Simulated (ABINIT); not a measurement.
Input of an ABINIT 10.8.3 (patched build) run:

File run.abi:

```
# Pseudopotentials
pp_dirpath "./"
pseudos "Cu.GGA_PBE-JTH.xml, Cl.GGA_PBE-JTH.xml"

# Structure
structure "poscar:POSCAR"
natom 3

# Plane-wave basis
ecut 26.0
pawecutdg 48.0
pawxcdev 0

# k points
kptopt 1
ngkpt 8 8 8
nshiftk 1
shiftk 0.0 0.0 0.0

# Exchange and correlation
ixc 11

# Bands and occupations
nband 21
occopt 3
tsmear 0.05 eV

# SCF cycle
nstep 100
tolvrs 1.0e-9

# Output
iomode 3
prtwf 0
prteig 0
prtebands 0
enunit 2
prtden 1
prtvha 1
prtvclmb 1
prtpot 1
```

The input POSCAR:

```
CuCl2
1.0
   -2.2548590000      2.2548590000      6.8599030000
    2.2548590000     -2.2548590000      6.8599030000
    2.2548590000      2.2548590000     -6.8599030000
Cu Cl
1 2
Direct
    0.0000000000      0.0000000000      0.0000000000  Cu
    0.0000000000      0.5000000000      0.5000000000  Cl
    0.5000000000      0.0000000000      0.5000000000  Cl
```

Potentials or basis: JTH PAW PBE v2.0.

Command:

```console
$ abinit run.abi > log 2>&1
```

(1) Predict the pressure.

(2) Estimate the band gap on the k mesh.

Results:

(1) 0.3 GPa.

(2) none (metal or under the smearing width).

Caveat: an odd number of electrons without spin polarisation forces a metal; a magnetic or distorted state may lie lower; the run has no spin polarisation; semilocal functionals often make such compounds metallic where correlation or magnetic order opens a gap, which also shifts bond lengths.

Run time: the PBE single point behind this (3 atoms in its input) took 17 min of wall time on one thread of Arm Neoverse V1. The host was shared, so the time is rough.
